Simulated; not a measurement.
# LiBi: short molecular dynamics at 200 K

Method: DFT PBE, scalar-relativistic, plane waves, PAW. Cutoff 420 eV, shifted (0.5, 0.5, 0.5 steps) 2×2×2 k-points, Fermi–Dirac smearing of 0.05 eV. The mesh is coarse. Spin–orbit coupling is left out, which matters for the heavy elements here. No spin polarisation.

16 atoms, starting at 1.00 times the perfect crystal's volume (space group P4/mmm, the cell as given, not relaxed at this level); Langevin thermostat and barostat at 200 K (friction 0.02 fs⁻¹), target pressure 2 GPa; 22 steps of 1.5 fs. The run is short and not equilibrated. The crystal has no gap, and so coarse a mesh can leave errors of tens of meV/atom and of a GPa or more. The steps keep the starting cell's plane waves.

First frame:

```
Li Bi
1.0
    -6.64118    0.00000   -4.31979
     6.64118    0.00000   -4.31979
     0.00000   -6.64118    4.31979
Li Bi
8 8
Direct
  0.00000 0.75000 0.25000
  0.25000 0.00000 0.75000
  0.25000 0.50000 0.25000
  0.75000 0.00000 0.25000
  0.00000 0.25000 0.75000
  0.50000 0.75000 0.75000
  0.50000 0.25000 0.25000
  0.75000 0.50000 0.75000
  0.50000 0.00000 0.50000
  0.75000 0.25000 0.00000
  0.75000 0.75000 0.50000
  0.25000 0.25000 0.50000
  0.50000 0.50000 0.00000
  0.00000 0.00000 0.00000
  0.00000 0.50000 0.50000
  0.25000 0.75000 0.00000
```

```yaml
Mean_temperature_over_the_second_half: 116 K
Mean_pressure_over_the_second_half_kinetic_part_included: 1.8 GPa
Mean_potential_energy_above_the_perfect_crystal_as_given_at_volume_ratio_1;_the_free_energy_holds_the_electrons'_entropy: 12 meV/atom
Mean_volume_over_the_second_half: 23.12 Å³/atom
Mean-square_drift_of_Bi_from_first_to_last_step_mean_shift_of_all_atoms_removed: 0.00 Å²
Mean-square_drift_of_Li_from_first_to_last_step_mean_shift_of_all_atoms_removed: 0.03 Å²
```

Along the run (potential energy from its first value; pressure with the kinetic part):

```csv
t (fs),T (K),ΔE_pot (meV/atom),P (GPa)
0.0,188,0.0,0.4
1.5,189,0.1,0.4
3.0,188,0.2,0.5
4.5,172,0.5,0.5
6.0,175,0.9,0.5
7.5,155,1.4,0.6
9.0,118,2.0,0.6
10.5,113,2.6,0.7
12.0,101,3.3,0.8
13.5,100,3.9,0.9
15.0,115,4.7,1.0
16.5,120,5.5,1.1
18.0,111,6.4,1.2
19.5,95,7.3,1.3
21.0,99,8.2,1.4
22.5,108,9.4,1.5
24.0,101,10.6,1.7
25.5,125,11.9,1.9
27.0,123,13.3,2.0
28.5,123,14.8,2.2
30.0,125,16.1,2.3
31.5,124,17.1,2.5
33.0,136,18.1,2.6
```

Cost: 1 run of about 4.6 core-minutes (earlier runs that led there not counted), on Intel Xeon Platinum 8259CL (Skylake/Cascade Lake) (shared hosts).